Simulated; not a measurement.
# BaPbO3: the effect of target pressure

BaPbO3:

```xyz
5
Lattice="4.3622 0.0000 0.0000 0.0000 4.3622 0.0000 0.0000 0.0000 4.3622" Properties=species:S:1:pos:R:3 pbc="T T T"
Pb    0.0000    0.0000    0.0000
Ba    2.1811    2.1811    2.1811
O     2.1811    0.0000    0.0000
O     0.0000    0.0000    2.1811
O     0.0000    2.1811    0.0000
```

The cell comes from a database or a generator and needn't be the stable form of this composition.

Alike in all runs:

- Program: an electronic-structure code
- Task: relaxation of cell and atoms
- Functional: r2SCAN
- Potentials or basis: built-in PAW
- Cutoff: 500 eV (not typed: the program's choice for these potentials)
- k mesh: 6 × 6 × 6
- Occupations: fermi-dirac, width 0.05 eV
- Spin: no spin polarisation

Each run relaxes the cell or the atoms first.

| target pressure | relaxed volume (Å³/atom) |
| --- | --- |
| 0 GPa | 15.80 |
| 2 GPa | 15.55 |
| 5 GPa | 15.22 |
| 10 GPa | 14.75 |
| 20 GPa | ? |
| 30 GPa | 13.42 |

Problem. What does the run with target pressure 20 GPa give?

Solution. Relaxed volume 14.00 Å³/atom.

Worked out: In Murnaghan's law V^(-B') rises as a straight line in P. The other rows fit best with B' = 4.6, V0 = 15.80 Å³/atom and B0 = 123 GPa, which gives 14.00 Å³/atom at 20 GPa, against the run's 14.00.

Caveats: the plane-wave basis is chosen anew once the cell has moved, so the energies of steps on either side of that aren't comparable; the PAW data sets come from PBE, with cores solved anew for the run's functional, which leaves a small shift of forces and pressure; the volume moved by over 15 % (some runs).

Timing: 6 timed runs behind this (r2SCAN cell relaxation; inputs of 5 atoms) took 5.9 to 9.7 s of wall time each (median 6.2 s), on 2 threads of AMD EPYC 9R45 (Zen 5). Launch command: `dft run input.yaml --threads 2 --pin off --max-ram 5632MiB --backend cpu --events-out ev --progress --plain --runs-dir out`. The hosts were shared, and the program was a development build.
